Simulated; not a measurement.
**Two inputs for LaSbO4**

Cell: a computed structure from the Materials Project (it need not be an observed phase), atoms as given.

Space group P2_1/c (No. 14); a = 5.4106, b = 5.0861, c = 13.6232 Å, β = 109.26°.

| site | Wyckoff | site symmetry | x | y | z |
| --- | --- | --- | --- | --- | --- |
| La | 4e | 1 | 0.3452 | 0.8033 | 0.3363 |
| Sb | 4e | 1 | 0.0817 | 0.7515 | 0.0694 |
| O9 | 4e | 1 | 0.2438 | 0.4361 | 0.0266 |
| O13 | 4e | 1 | 0.0083 | 0.6025 | 0.1874 |
| O17 | 4e | 1 | 0.8641 | 0.0720 | 0.0559 |
| O21 | 4e | 1 | 0.4138 | 0.8762 | 0.1665 |

One atom of each set is listed.

Reference run. All values are calculated (DFT, PBE, plane waves and PAW, scalar-relativistic, 420 eV cutoff, Γ-centred 5×5×2 k-points, Fermi–Dirac smearing 0.02 eV), not measured.

**Question.** The input is changed as follows: `basis.ecutwfc`: not typed → 40.4 Ry; `crystal.symmetry`: not typed → {detect: false}. What happens to V_zz (10²¹ V/m²) and η?

**Answer.** 

```
site  V_zz reference  η reference  V_zz changed  η changed
  La           10.22         0.86         10.21       0.86
  Sb            3.57         0.84          3.57       0.84
  O9           -7.15         0.88         -7.16       0.88
 O13            8.75         0.09          8.77       0.09
 O17           -8.18         0.75         -8.20       0.75
 O21            8.29         0.21          8.31       0.21
```

No V_zz moves by more than 0.03. SCF iterations: 9 and 9.

On the reference run: At this cell the principal stresses reach 5 GPa in size with PBE, which can matter for small gradients. The largest force is 0.5 eV/Å, so the atoms aren't at the calculated equilibrium and relaxing them would move these values. Without spin–orbit coupling (the program notes it for La and Sb) the gradients can shift by some per cent, and by up to a factor of two, as the program warns. With these PAW files V_zz is typically within 2 to 3 % of all-electron values, but misses above 10 % occur on Sb.

Of two timed runs behind this (inputs of 24 atoms), the shorter took 3 min of wall time and the longer 8.8 min, on one thread of Intel Xeon at 2.5 GHz (Skylake/Cascade Lake). Launch command: `dft run input.yaml --threads 1 --pin off --max-ram 3072MiB --backend cpu --events-out ev --progress --plain --runs-dir out`. The hosts were shared, and the program was a development build.
